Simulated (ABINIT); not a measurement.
A run of ABINIT 10.8.3 (patched build) is set up as follows.

The input run.abi:

```
# Datasets
ndtset 2

# Pseudopotentials
pp_dirpath "./"
pseudos "Mo.upf, Ti.upf"

# Structure
acell 3*1.0
rprim
     2.9288153724    -4.3722788932     0.0000000000
     2.9288153724     4.3722788932     0.0000000000
     0.0000000000     0.0000000000     8.1096101298
ntypat 2
znucl 42 22
natom 2
typat 1 2
chkprim 0
chksymtnons 0
tolsym 1.0e-6
xred
            0.0            0.0            0.0
            1/2            1/2            1/2

# Plane-wave basis
ecut 42.0
ecutsm 0.5

# k points
ngkpt 12 12 8
nshiftk 1
shiftk 0.0 0.0 0.0

# Exchange and correlation
ixc -116133

# Bands and occupations
nband 21
occopt 3
tsmear 0.136 eV

# SCF cycle
nstep 80

# Output
prteig 0
prtebands 0
prtwf 0
prtden 0
prtpot 0

# Dataset 1: ground state
kptopt1 1
tolvrs1 1.0e-15
prtwf1 1
tolwfr1 1.0e-14
nbdbuf1 4
nline1 6

# Dataset 2: response at q = 0 to atomic displacements
rfphon2 1
rfatpol2 1 2
rfdir2 1 1 1
getwfk2 1
kptopt2 2
nqpt2 1
qpt2 0.0 0.0 0.0
tolvrs2 1.0e-8
```

File mrgddb.in:

```
merged_DDB
TiMo
2
runo_DS1_DDB
runo_DS2_DDB
```

anaddb.abi

```
ddb_filepath "merged_DDB"
output_file "anaddb.abo"
outdata_prefix "ana"
asr 1
chneut 0
dipdip 0
dieflag 0
enunit 0
eivec 1
nph1l 1
qph1l 0.0 0.0 0.0 1.0
```

Potentials or basis: PseudoDojo NC SR PBEsol v0.4.1 standard.

The run is started by

```console
$ mpirun --bind-to none -np 4 abinit run.abi > log 2>&1
$ mrgddb < mrgddb.in > mrgddb.log 2>&1
$ anaddb anaddb.abi > anaddb.log 2>&1
```

Question: What does it give for the highest phonon frequency at Γ?

Answer: 240 cm⁻¹.

Question: Predict the band gap on the k mesh.

Answer: None (metal or under the smearing width).

Stress tensor (GPa, compression positive):
```
 2.19  0.00  0.00
 0.00 -0.24  0.00
 0.00  0.00  0.09
```

Run time: the PBEsol phonon run behind this took 9.1 min (wall time) on 4 MPI ranks of Arm Neoverse V1. The host was shared with other jobs, which can slow a run.
